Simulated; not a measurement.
## MnAu (Pm-3m): couplings from the magnetic force theorem

```yaml
crystal:
  lattice:
    - [0.00000, 3.20776, 3.20776]
    - [3.20776, 0.00000, 0.00000]
    - [0.00000, 3.20776, -3.20776]
  atoms:
    - { symbol: Mn, position: [0.50000, 0.50000, 0.00000] }
    - { symbol: Mn, position: [0.00000, 0.50000, 0.50000] }
    - { symbol: Au, position: [0.00000, 0.00000, 0.00000] }
    - { symbol: Au, position: [0.50000, 0.00000, 0.50000] }
```

Geometry: a structure from the Materials Project, repeated to hold the magnetic orders; nothing is relaxed.

Functional, mesh and filling: PBE, 7×9×7 k mesh, Fermi–Dirac smearing of 0.1 eV. PAW means the program on its default frozen-core files. Site moments are integrated in spheres about the atoms. Start moments (μB): Mn1 3.9, Mn2 -3.9.

Site moments (μB): Mn1 3.90, Mn2 -3.90, Au3 0.00, Au4 0.00. Cell moment 0.00 μB.

Couplings come from the force theorem (directions of the magnetic atoms constrained, all else relaxed) on a 7×9×7 mesh, with E = −Σ J e_i·e_j over ordered pairs of unit vectors, so positive J favours parallel moments.

```json
{"pair": "Mn1–Mn at 3.21 Å, set 1", "count": "2", "J PAW (meV)": "+28.52"}
{"pair": "Mn1–Mn at 3.21 Å, set 2", "count": "4", "J PAW (meV)": "+9.73"}
{"pair": "Mn1–Mn at 4.54 Å, set 1", "count": "4", "J PAW (meV)": "-0.57"}
{"pair": "Mn1–Mn at 4.54 Å, set 2", "count": "8", "J PAW (meV)": "+1.11"}
{"pair": "Mn1–Mn at 5.56 Å", "count": "8", "J PAW (meV)": "-16.18"}
{"pair": "Mn1–Mn at 6.42 Å, set 1", "count": "4", "J PAW (meV)": "-0.12"}
{"pair": "Mn1–Mn at 6.42 Å, set 2", "count": "2", "J PAW (meV)": "+2.07"}
{"pair": "Mn1–Mn at 7.17 Å, set 1", "count": "8", "J PAW (meV)": "+0.50"}
{"pair": "Mn1–Mn at 7.17 Å, set 2", "count": "8", "J PAW (meV)": "+0.73"}
{"pair": "Mn1–Mn at 7.17 Å, set 3", "count": "8", "J PAW (meV)": "-1.03"}
{"pair": "Mn1–Mn at 7.86 Å, set 1", "count": "8", "J PAW (meV)": "-0.85"}
{"pair": "Mn1–Mn at 7.86 Å, set 2", "count": "16", "J PAW (meV)": "-0.53"}
```

Pairs at one distance with different couplings are listed as sets.

The program reports that this state isn't the lowest of its own couplings.

The couplings come from one mesh, and their convergence in k wasn't tested.

They shouldn't be read as transferable Heisenberg parameters: they are taken about a state that they themselves reject, with itinerant moments.

The runs typed with the search for lower states off end where their start leads. Spin–orbit coupling is left out although heavy atoms are present. These are results for the start and cell typed. The real compound can order otherwise, in a larger cell, or not at all, since semilocal functionals at zero temperature often overstate magnetism.

The run behind this (4 atoms in its input) needed 3.6 min of wall time on 2 threads of Arm Neoverse V2, with a peak memory of 1.1 GiB. Launch command: `dft run input.yaml --threads 2 --pin off --max-ram 6144MiB --backend cpu --events-out ev --progress --plain --runs-dir out`. The host was shared with other jobs. The program was a development build.
